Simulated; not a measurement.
# CuS (Cmcm): which magnetic order lies lowest

Which of a few magnetic orders of CuS (Cmcm) is lowest at one geometry?

Computed with an electronic-structure code (DFT PBE, scalar-relativistic, plane waves, PAW, unless a step's input says otherwise).

### 1 The starting structure

The structure is orthorhombic, space group Cmcm (No. 63). Conventional cell: a = 3.780 Å, b = 6.634 Å, c = 16.444 Å, α = 90.00°, β = 90.00°, γ = 90.00°. Cu (site symmetry m2m) has 3 S at 2.19 to 2.20 Å as nearest neighbours. Around Cu (site symmetry m) lie 4 S at 2.30 to 2.37 Å. Around S (site symmetry m2m) lie 5 Cu at 2.19 to 2.37 Å. S (site symmetry m) is surrounded by 1 S at 2.12 Å and 3 Cu at 2.30 to 2.32 Å.

As a file:

```
Cu S
1.0
     1.89003   -3.31677    0.00000
     1.89003    3.31677    0.00000
     0.00000    0.00000   16.44419
Cu S
6 6
Cartesian
  1.8900 -0.7510 12.3331
  1.8900 0.7510 4.1110
  1.8900 -1.0690 1.7732
  1.8900 1.0690 9.9953
  1.8900 1.0690 14.6710
  1.8900 -1.0690 6.4489
  1.8900 -1.4343 4.1110
  1.8900 1.4343 12.3331
  1.8900 -3.2812 1.0602
  1.8900 3.2812 9.2822
  1.8900 3.2812 15.3840
  1.8900 -3.2812 7.1619
```

This cell comes from an earlier session at PBE: 17.181 Å³/atom at -0.01 GPa, on a 8×8×2 mesh.

### 2 Ferrimagnetic, in the cell as typed

Contents of input.yaml:

```yaml
crystal:
  lattice:
    - [1.8900346941, -3.3167733585, 0.0]
    - [1.8900346941, 3.3167733585, 0.0]
    - [0.0, 0.0, 16.4441872839]
  atoms:
    - { symbol: Cu, position: [0.6132064295, 0.3867935705, 0.75], spin: 1.0 }
    - { symbol: Cu, position: [0.3867935705, 0.6132064295, 0.25], spin: 1.0 }
    - { symbol: Cu, position: [0.6611459807, 0.3388540193, 0.1078299553], spin: -1.0 }
    - { symbol: Cu, position: [0.3388540193, 0.6611459807, 0.6078299553], spin: -1.0 }
    - { symbol: Cu, position: [0.3388540193, 0.6611459807, 0.8921700447], spin: -1.0 }
    - { symbol: Cu, position: [0.6611459807, 0.3388540193, 0.3921700447], spin: -1.0 }
    - { symbol: S, position: [0.7162185734, 0.2837814266, 0.25] }
    - { symbol: S, position: [0.2837814266, 0.7162185734, 0.75] }
    - { symbol: S, position: [0.994636039, 0.005363961, 0.0644697255] }
    - { symbol: S, position: [0.005363961, 0.994636039, 0.5644697255] }
    - { symbol: S, position: [0.005363961, 0.994636039, 0.9355302745] }
    - { symbol: S, position: [0.994636039, 0.005363961, 0.4355302745] }
basis:
  ecutwfc: 420
  ecutrho_ratio: 4
kpoints:
  mp_grid: { grid: [8, 8, 2] }
hamiltonian:
  xc: pbe
scf:
  occupations: { method: gaussian, width: 0.05 }
  lower_state_search: "off"
output:
  forces: true
  stress: true
  eigenvalues: true
  populations: true
magnetization:
  spin_polarized: true
```

Launch:

```
dft run input.yaml --threads 4 --pin off --max-ram 10240MiB --backend cpu --events-out ev --progress --plain --runs-dir out
```

Log (excerpt; [...] marks lines left out):

```text
Warning: RAYON_NUM_THREADS=4 ignored (pool sized by the plan → 4); use --threads N
[...]
Pseudopotentials: kind: paw
Pseudopotential: Cu, paw, valence charge 19, recommended cutoff 420 eV (normal), Cu.paw
Pseudopotential: S, paw, valence charge 6, recommended cutoff 420 eV (normal), S.paw
Functional definition: PBE
[...]
Crystal: 12 atoms, lattice volume = 206.171 Å³
Basis set: ecut = 420 eV, 4059 PW (Γ), exchange–correlation on 54×54×240 points (8 copies of the dense FFT grid, shifted against one another)
Bands: 94, of which v1, the nominal top of the filled ones, is band 75 counted from 1 (74 counted from 0)
Symmetry: 8 space group operations
Space group: Cmcm (ITA 63), of the structure as read, at distance tolerance 5.9e-5 Å
Magnetic group: BNS 63.457 (UNI 555), of the structure as read, at distance tolerance 5.9e-5 Å
k-points: 42 of 128
[...]
Starting moments: Σ|m| = 6 μB on 6 of 12 sites
[...]
SCF iter   1: F=—  HF=-45171.608879 eV  |F-HF|=—  |Δ(HF+E_count)|=         —  Δρ=1.15e-1 (↑8.67e-2 ↓1.15e-1)  dr2=4.94e1  dr2_m=4.91e0  M=-0.729 μB ∫|m|=2.367 μB  β_m=0.30  ethr=3.10e-3  ⟨swp⟩=5.2  Hψ=28611  notcnv=0  defer=288
[...]
spin=Collinear: Kerker preconditioning applied to the charge; magnetization (m = ρ↑ − ρ↓) channel mixes plain (no charge-response kernel on spin).
[...]
spin-set hold released at iteration 6 (site moments contracting): the magnetisation degrees of freedom join the quasi-Newton model from the next iteration; the mixer history was flushed
[...]
WARN: the starting moments were not kept: the SCF closed with an absolute magnetisation of 2.3e-5 μB, where they sum to 6 μB in size (6 sites). That is at most 0.1 of that sum. Measured as dr2_m measures the in/out step, that magnetisation stands 3.6e-11 eV from none, at or under the [...]
SCF converged after 18 iterations
Magnetization: -0.0000 μB (75.0000 up, 75.0000 down)
Absolute magnetization: 0.0000 μB (∫|ρ↑−ρ↓|, with the PAW one-centre terms)
Spin contamination: 0.0000 ħ² per cell (⟨S²⟩ above its minimum at these occupations)
[...]
Free energy (F): -45165.847516 eV
[...]
E sigma→0 (E₀):  -45165.846137 eV
Entropy (-TS):   -0.002759 eV (-0.230 meV/atom)
Fermi energy:    9.053295 eV
[...]
--- Forces (eV/Å), atoms counted from 1 ---
  atom   1  Cu     0.00000000     0.00008391     0.00000000
  atom   2  Cu     0.00000000    -0.00008391     0.00000000
  atom   3  Cu     0.00000000     0.00041440     0.00033109
  atom   4  Cu     0.00000000    -0.00041440     0.00033109
  atom   5  Cu     0.00000000    -0.00041440    -0.00033109
  atom   6  Cu     0.00000000     0.00041440    -0.00033109
  atom   7  S      0.00000000    -0.00015345     0.00000000
  atom   8  S      0.00000000     0.00015345     0.00000000
[...]
--- Stress (GPa, compression-positive) ---
       -0.003654       0.000000       0.000000
        0.000000      -0.004417       0.000000
        0.000000       0.000000      -0.013108
  P = ⅓ Tr σ = -0.0071 GPa (-0.071 kbar)
--- Band table (eV; the first three rows and the last of 84) ---
[...]
--- Löwdin populations: 12 sites ---
  site symbol       q [e]    m [muB]
     0     Cu     18.3867     0.0000
     1     Cu     18.3867     0.0000
     2     Cu     18.3573    -0.0000
     3     Cu     18.3573    -0.0000
     4     Cu     18.3573    -0.0000
     5     Cu     18.3573    -0.0000
     6      S      6.7111     0.0000
     7      S      6.7111     0.0000
     8      S      6.2983    -0.0000
     9      S      6.2983    -0.0000
    10      S      6.2983    -0.0000
    11      S      6.2983    -0.0000
  spilling = 0.007881 (of n_electrons = 150.000000)
```

Wall time 47 s (4 threads of Arm Neoverse V1, shared host); peak memory 1.5 GiB.

Read off: volume 17.181 Å³/atom, pressure -0.01 GPa, no gap, no moment left.

In this order, neighbours among magnetic atoms: 0 of 4 parallel, 8 of 8 parallel (shell by shell, nearest first).

### 3 Antiferromagnetic, in the cell as typed

Edit input.yaml of step 2 so:

```diff
@@ -7,7 +7,7 @@
     - { symbol: Cu, position: [0.6132064295, 0.3867935705, 0.75], spin: 1.0 }
-    - { symbol: Cu, position: [0.3867935705, 0.6132064295, 0.25], spin: 1.0 }
-    - { symbol: Cu, position: [0.6611459807, 0.3388540193, 0.1078299553], spin: -1.0 }
+    - { symbol: Cu, position: [0.3867935705, 0.6132064295, 0.25], spin: -1.0 }
+    - { symbol: Cu, position: [0.6611459807, 0.3388540193, 0.1078299553], spin: 1.0 }
     - { symbol: Cu, position: [0.3388540193, 0.6611459807, 0.6078299553], spin: -1.0 }
     - { symbol: Cu, position: [0.3388540193, 0.6611459807, 0.8921700447], spin: -1.0 }
-    - { symbol: Cu, position: [0.6611459807, 0.3388540193, 0.3921700447], spin: -1.0 }
+    - { symbol: Cu, position: [0.6611459807, 0.3388540193, 0.3921700447], spin: 1.0 }
     - { symbol: S, position: [0.7162185734, 0.2837814266, 0.25] }
```

Launch:

```
dft run input.yaml --threads 4 --pin off --max-ram 10240MiB --backend cpu --events-out ev --progress --plain --runs-dir out
```

Log (excerpt; [...] marks lines left out):

```text
Warning: RAYON_NUM_THREADS=4 ignored (pool sized by the plan → 4); use --threads N
[...]
[... 4 set-up lines as earlier in the session ...]
[...]
Crystal: 12 atoms, lattice volume = 206.171 Å³
Basis set: ecut = 420 eV, 4059 PW (Γ), exchange–correlation on 54×54×240 points (8 copies of the dense FFT grid, shifted against one another)
Bands: 94, of which v1, the nominal top of the filled ones, is band 75 counted from 1 (74 counted from 0)
Symmetry: 4 space group operations
Space group: Amm2 (ITA 38), of the structure as read, at distance tolerance 5.9e-5 Å
Magnetic group: BNS 63.460 (UNI 558), of the structure as read, at distance tolerance 5.9e-5 Å
k-points: 42 of 128 (time reversal used)
[...]
Starting moments: Σ|m| = 6 μB on 6 of 12 sites
Starting magnetic order: antiferromagnet; an inversion exchanges its spin sublattices: spin-degenerate at every k-point
[...]
WARN: the starting moments were not kept: the SCF closed with an absolute magnetisation of 1.8e-5 μB, where they sum to 6 μB in size (6 sites). That is at most 0.1 of that sum. Measured as dr2_m measures the in/out step, that magnetisation stands 4.0e-11 eV from none, at or under the [...]
  atom   2  Cu     0.00000000    -0.00008437     0.00000000
  atom   3  Cu     0.00000000     0.00041424     0.00033242
  atom   4  Cu     0.00000000    -0.00041410     0.00033403
  atom   5  Cu     0.00000000    -0.00041410    -0.00033403
  atom   6  Cu     0.00000000     0.00041424    -0.00033242
  atom   7  S      0.00000000    -0.00015238     0.00000000
  atom   8  S      0.00000000     0.00015299     0.00000000
[...]
--- Stress (GPa, compression-positive) ---
       -0.003683       0.000000       0.000000
        0.000000      -0.004448       0.000000
        0.000000       0.000000      -0.013098
  P = ⅓ Tr σ = -0.0071 GPa (-0.071 kbar)
--- Band table (eV; the first three rows and the last of 84) ---
[...]
--- Löwdin populations: 12 sites ---
  site symbol       q [e]    m [muB]
     0     Cu     18.3867    -0.0000
     1     Cu     18.3867     0.0000
     2     Cu     18.3573     0.0000
     3     Cu     18.3573    -0.0000
     4     Cu     18.3573    -0.0000
     5     Cu     18.3573     0.0000
     6      S      6.7111     0.0000
     7      S      6.7111    -0.0000
     8      S      6.2983     0.0000
     9      S      6.2983    -0.0000
    10      S      6.2983    -0.0000
    11      S      6.2983     0.0000
  spilling = 0.007881 (of n_electrons = 150.000000)
```

Run time: 1.7 min. Hardware: 4 threads of Arm Neoverse V1, shared host; peak memory 1.4 GiB.

This gives: volume 17.181 Å³/atom, pressure -0.01 GPa, a metal on this mesh, no moment left.

In this order, neighbours among magnetic atoms: 0 of 4 parallel, 6 of 8 parallel (shell by shell, nearest first).

### 4 Antiferromagnetic, in the cell as typed

Edit input.yaml of step 3 so:

```diff
@@ -8,6 +8,6 @@
     - { symbol: Cu, position: [0.3867935705, 0.6132064295, 0.25], spin: -1.0 }
-    - { symbol: Cu, position: [0.6611459807, 0.3388540193, 0.1078299553], spin: 1.0 }
-    - { symbol: Cu, position: [0.3388540193, 0.6611459807, 0.6078299553], spin: -1.0 }
-    - { symbol: Cu, position: [0.3388540193, 0.6611459807, 0.8921700447], spin: -1.0 }
-    - { symbol: Cu, position: [0.6611459807, 0.3388540193, 0.3921700447], spin: 1.0 }
+    - { symbol: Cu, position: [0.6611459807, 0.3388540193, 0.1078299553], spin: -1.0 }
+    - { symbol: Cu, position: [0.3388540193, 0.6611459807, 0.6078299553], spin: 1.0 }
+    - { symbol: Cu, position: [0.3388540193, 0.6611459807, 0.8921700447], spin: 1.0 }
+    - { symbol: Cu, position: [0.6611459807, 0.3388540193, 0.3921700447], spin: -1.0 }
     - { symbol: S, position: [0.7162185734, 0.2837814266, 0.25] }
```

Launch:

```
dft run input.yaml --threads 4 --pin off --max-ram 10240MiB --backend cpu --events-out ev --progress --plain --runs-dir out
```

Log (excerpt; [...] marks lines left out):

```text
Warning: RAYON_NUM_THREADS=4 ignored (pool sized by the plan → 4); use --threads N
[...]
[... 4 set-up lines as earlier in the session ...]
[...]
Crystal: 12 atoms, lattice volume = 206.171 Å³
Basis set: ecut = 420 eV, 4059 PW (Γ), exchange–correlation on 54×54×240 points (8 copies of the dense FFT grid, shifted against one another)
Bands: 94, of which v1, the nominal top of the filled ones, is band 75 counted from 1 (74 counted from 0)
[... 2 set-up lines as earlier in the session ...]
Magnetic group: BNS 63.460 (UNI 558), of the structure as read, at distance tolerance 5.9e-5 Å
k-points: 42 of 128 (time reversal used)
[...]
Starting moments: Σ|m| = 6 μB on 6 of 12 sites
Starting magnetic order: antiferromagnet; an inversion exchanges its spin sublattices: spin-degenerate at every k-point
[...]
WARN: the starting moments were not kept: the SCF closed with an absolute magnetisation of 1.5e-5 μB, where they sum to 6 μB in size (6 sites). That is at most 0.1 of that sum. Measured as dr2_m measures the in/out step, that magnetisation stands 2.3e-11 eV from none, at or under the [...]
  atom   2  Cu     0.00000000    -0.00008503     0.00000000
  atom   3  Cu     0.00000000     0.00041443     0.00033260
  atom   4  Cu     0.00000000    -0.00041439     0.00033287
  atom   5  Cu     0.00000000    -0.00041439    -0.00033287
  atom   6  Cu     0.00000000     0.00041443    -0.00033260
  atom   7  S      0.00000000    -0.00015230     0.00000000
  atom   8  S      0.00000000     0.00015240     0.00000000
[...]
--- Stress (GPa, compression-positive) ---
       -0.003698       0.000000       0.000000
        0.000000      -0.004463       0.000000
        0.000000       0.000000      -0.013099
  P = ⅓ Tr σ = -0.0071 GPa (-0.071 kbar)
--- Band table (eV; the first three rows and the last of 84) ---
[...]
--- Löwdin populations: 12 sites ---
  site symbol       q [e]    m [muB]
     0     Cu     18.3867     0.0000
     1     Cu     18.3867    -0.0000
     2     Cu     18.3573    -0.0000
     3     Cu     18.3573     0.0000
     4     Cu     18.3573     0.0000
     5     Cu     18.3573    -0.0000
     6      S      6.7111    -0.0000
     7      S      6.7111     0.0000
     8      S      6.2983    -0.0000
     9      S      6.2983     0.0000
    10      S      6.2983     0.0000
    11      S      6.2983    -0.0000
  spilling = 0.007881 (of n_electrons = 150.000000)
```

Run time: 1.7 min. Hardware: 4 threads of Arm Neoverse V1, shared host; peak memory 1.4 GiB.

Read off: volume 17.181 Å³/atom, pressure -0.01 GPa, metallic, no moment left.

In this order, neighbours among magnetic atoms: 4 of 4 parallel, 6 of 8 parallel (shell by shell, nearest first).

### 5 No spin polarisation

Contents of input.yaml:

```yaml
crystal:
  lattice:
    - [1.8900346941, -3.3167733585, 0.0]
    - [1.8900346941, 3.3167733585, 0.0]
    - [0.0, 0.0, 16.4441872839]
  atoms:
    - { symbol: Cu, position: [0.6132064295, 0.3867935705, 0.75] }
    - { symbol: Cu, position: [0.3867935705, 0.6132064295, 0.25] }
    - { symbol: Cu, position: [0.6611459807, 0.3388540193, 0.1078299553] }
    - { symbol: Cu, position: [0.3388540193, 0.6611459807, 0.6078299553] }
    - { symbol: Cu, position: [0.3388540193, 0.6611459807, 0.8921700447] }
    - { symbol: Cu, position: [0.6611459807, 0.3388540193, 0.3921700447] }
    - { symbol: S, position: [0.7162185734, 0.2837814266, 0.25] }
    - { symbol: S, position: [0.2837814266, 0.7162185734, 0.75] }
    - { symbol: S, position: [0.994636039, 0.005363961, 0.0644697255] }
    - { symbol: S, position: [0.005363961, 0.994636039, 0.5644697255] }
    - { symbol: S, position: [0.005363961, 0.994636039, 0.9355302745] }
    - { symbol: S, position: [0.994636039, 0.005363961, 0.4355302745] }
basis:
  ecutwfc: 420
  ecutrho_ratio: 4
kpoints:
  mp_grid: { grid: [8, 8, 2] }
hamiltonian:
  xc: pbe
scf:
  occupations: { method: gaussian, width: 0.05 }
output:
  forces: true
  stress: true
  eigenvalues: true
```

Launch:

```
dft run input.yaml --threads 4 --pin off --max-ram 10240MiB --backend cpu --events-out ev --progress --plain --runs-dir out
```

Log (excerpt; [...] marks lines left out):

```text
Warning: RAYON_NUM_THREADS=4 ignored (pool sized by the plan → 4); use --threads N
[...]
[... 4 set-up lines as earlier in the session ...]
[...]
Crystal: 12 atoms, lattice volume = 206.171 Å³
Basis set: ecut = 420 eV, 4059 PW (Γ), exchange–correlation on 54×54×240 points (8 copies of the dense FFT grid, shifted against one another)
Bands: 90, of which v1, the nominal top of the filled ones, is band 75 counted from 1 (74 counted from 0)
[... 2 set-up lines as earlier in the session ...]
k-points: 42 of 128
[...]
SCF iter   1: F=—  HF=-45165.880387 eV  |F-HF|=—  |Δ(HF+E_count)|=         —  Δρ=9.03e-3  dr2=3.36e-1  ethr=1.77e-3  ⟨swp⟩=5.2  Hψ=13898  notcnv=0  defer=169
[...]
SCF converged after 8 iterations
Free energy (F): -45165.847516 eV
[...]
E sigma→0 (E₀):  -45165.846137 eV
Entropy (-TS):   -0.002759 eV (-0.230 meV/atom)
Fermi energy:    9.053324 eV
[...]
--- Forces (eV/Å), atoms counted from 1 ---
  atom   1  Cu     0.00000000     0.00007986     0.00000000
  atom   2  Cu     0.00000000    -0.00007986     0.00000000
  atom   3  Cu     0.00000000     0.00041521     0.00032203
  atom   4  Cu     0.00000000    -0.00041521     0.00032203
  atom   5  Cu     0.00000000    -0.00041521    -0.00032203
  atom   6  Cu     0.00000000     0.00041521    -0.00032203
  atom   7  S      0.00000000    -0.00014950     0.00000000
  atom   8  S      0.00000000     0.00014950     0.00000000
[...]
--- Stress (GPa, compression-positive) ---
       -0.003838       0.000000       0.000000
        0.000000      -0.004557       0.000000
        0.000000       0.000000      -0.013185
  P = ⅓ Tr σ = -0.0072 GPa (-0.072 kbar)
--- Band table (eV; the first three rows and the last of 42) ---
[...]
```

It took 10 s on 4 threads of Arm Neoverse V1, shared host; peak memory 1 GiB.

This gives: volume 17.181 Å³/atom, pressure -0.01 GPa, a metal on this mesh.

### 6 The orders side by side

Orders of one name are numbered as they were run above.

```tsv
order	above the lowest (meV/atom)	largest moment (μB)	pressure (GPa)	gap on the mesh (eV)	order kept
ferromagnetic	0.0	0.00	0.0	0.00	no
ferrimagnetic, in the cell as typed	0.0	0.00	0.0	0.00	no
antiferromagnetic, in the cell as typed (1)	0.0	0.00	0.0	0.00	no
antiferromagnetic, in the cell as typed (2)	0.0	0.00	0.0	0.00	no
no spin polarisation	0.0	0.00	0.0	0.00	yes
```

The first row is the run of the earlier session that started with parallel moments (-3763.8205 eV/atom).

The work goes on in this order: no spin polarisation, the lowest.

### 7 Seeking zero pressure in the chosen order

Edit input.yaml of step 5 so:

```diff
@@ -31 +31,5 @@
   eigenvalues: true
+relax:
+  f_tol: 0.01
+  max_steps: 30
+  cell: { stress_tol: 0.05 }
```

Launch:

```
dft run input.yaml --threads 4 --pin off --max-ram 10240MiB --backend cpu --events-out ev --progress --plain --runs-dir out
```

Log (excerpt; [...] marks lines left out):

```text
Warning: RAYON_NUM_THREADS=4 ignored (pool sized by the plan → 4); use --threads N
[...]
[... 4 set-up lines as earlier in the session ...]
[...]
Crystal: 12 atoms, lattice volume = 206.171 Å³
Basis set: ecut = 420 eV, 4059 PW (Γ), exchange–correlation on 54×54×240 points (8 copies of the dense FFT grid, shifted against one another)
Bands: 90, of which v1, the nominal top of the filled ones, is band 75 counted from 1 (74 counted from 0)
[... 2 set-up lines as earlier in the session ...]
k-points: 42 of 128
[...]
SCF iter   1: F=—  HF=-45165.880387 eV  |F-HF|=—  |Δ(HF+E_count)|=         —  Δρ=9.03e-3  dr2=3.36e-1  ethr=1.77e-3  ⟨swp⟩=5.2  Hψ=13898  notcnv=0  defer=169
[...]
    - [1.8900346941, -3.3167733585, 0.0]
    - [1.8900346941, 3.3167733585, 0.0]
    - [0.0, 0.0, 16.4441872839]
  atoms:
    - { symbol: Cu, position: [0.6132064294999999, 0.3867935705, 0.75] }
    - { symbol: Cu, position: [0.3867935705, 0.6132064294999999, 0.24999999999999997] }
    - { symbol: Cu, position: [0.6611459806999999, 0.3388540192999999, 0.1078299553] }
    - { symbol: Cu, position: [0.3388540192999999, 0.6611459806999999, 0.6078299552999998] }
    - { symbol: Cu, position: [0.3388540192999999, 0.6611459806999999, 0.8921700447] }
    - { symbol: Cu, position: [0.6611459806999999, 0.3388540192999999, 0.39217004469999994] }
    - { symbol: S, position: [0.7162185733999998, 0.28378142659999994, 0.24999999999999997] }
    - { symbol: S, position: [0.28378142659999994, 0.7162185733999998, 0.75] }
    - { symbol: S, position: [0.994636039, 0.005363961000000028, 0.0644697255] }
    - { symbol: S, position: [0.005363961000000028, 0.994636039, 0.5644697255] }
    - { symbol: S, position: [0.005363961000000028, 0.994636039, 0.9355302745] }
    - { symbol: S, position: [0.994636039, 0.005363961000000028, 0.4355302745] }
```

Wall time 26 s (4 threads of Arm Neoverse V1, shared host); peak memory 1 GiB.

Step by step:

```tsv
step	energy from step 1 (meV/atom)	largest force component (eV/Å)	pressure (GPa)	volume (Å³/atom)
1	0.0	0.000	-0.01	17.181
2	0.0	0.000	-0.01	17.181
```

Step 1 is the start. Step 2 repeats the geometry before it on a plane-wave basis chosen anew for the final cell, which leaves the energy as it was. The run keeps the 8 symmetry operations that it found, so it can't reach a distortion that breaks them.

In short: volume 17.181 Å³/atom, pressure -0.01 GPa, metallic.

### 8 Outcome

| quantity | value |
| --- | --- |
| orders tried | 5 |
| lowest | no spin polarisation |
| largest moment there | 0.00 μB |
| volume in the chosen order | 17.18 Å³/atom at -0.01 GPa |

Of the orders that kept their pattern, the lowest is: no spin polarisation. Where the order wasn't kept, moments died or turned during the run, so that row belongs to another state than the one started. Only these orders were tried, at zero temperature; the one found in experiment may not be among them. A run loses the moments it was seeded with; other starts can end magnetic.
